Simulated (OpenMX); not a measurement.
Runs of OpenMX 3.8.5 on HgSe. It takes space group F-43m (No. 216, cubic). Conventional cell: a = 6.078 Å, b = 6.078 Å, c = 6.078 Å, α = 90.00°, β = 90.00°, γ = 90.00°. Hg (site symmetry -43m) has 4 Se at 2.63 Å as nearest neighbours. Se (site symmetry -43m) is surrounded by 4 Hg at 2.63 Å. 

```tsv
task	potentials or basis	cell	k mesh	max SCF cycles	grid points, held for all volumes	gap on the mesh (eV)	pressure (GPa)	largest force (eV/Å)
single point	OpenMX 2013 PBE set, Hg8.0-s3p2d2, Se7.0-s3p2d1, grid cutoff 700 Ry	atom 2 moved by [0.0, -0.0354, -0.0354] A	7 × 7 × 7	100	-	none	-	0.26
single point	OpenMX 2013 PBE set, Hg8.0-s3p2d2, Se7.0-s3p2d1, grid cutoff 700 Ry	atom 1 moved by [0.0, -0.0354, -0.0354] A	7 × 7 × 7	100	-	none	-	0.28
single point	OpenMX 2013 PBE set, Hg8.0-s3p2d2, Se7.0-s3p2d1, grid cutoff 700 Ry	as given	7 × 7 × 7	100	-	none	(a)	-
single point	OpenMX 2013 PBE set, Hg8.0-s3p2d2, Se7.0-s3p2d1, grid cutoff 700 Ry	atom 2 moved by [0.0, 0.0354, 0.0354] A	7 × 7 × 7	100	-	none	-	0.28
band structure	OpenMX 2013 PBE set, Hg8.0-s3p2d2, Se7.0-s3p2d1, grid cutoff 500 Ry	as given	9 × 9 × 9	100	-	-	7.1	-
single point	OpenMX 2013 PBE set, Hg8.0-s3p2d2, Se7.0-s3p2d1, grid cutoff 700 Ry	atom 1 moved by [0.0, 0.0354, 0.0354] A	7 × 7 × 7	100	-	none	-	0.26
```

Alike in all rows: level PBE; no spin polarisation; smearing fermi-dirac 0.05 eV.

Problem. Estimate the missing entries.

Solution. (a) 7.0.

Caveats: the basis of atomic orbitals isn't converged, which shifts pressures, moduli and gaps; spin-orbit coupling is left out, which moves the levels of the heavy elements (some runs).

A k mesh can miss the band edges, and the runs leave out spin-orbit coupling on Hg, Se.

A gap of «none» marks a metal or a gap under the smearing width.

Wall-clock times with 2 atoms in the input: PBE band structure, 86 s on one thread of Arm Neoverse V1; PBE single point (5 runs), 2 to 2.3 min each on one thread of Intel Xeon Platinum 8375C (Ice Lake). Launch command: `openmx HgSe.dat -nt 1 > HgSe.std`. This isn't a like-for-like benchmark. The hosts were shared with other jobs, which can slow a run.
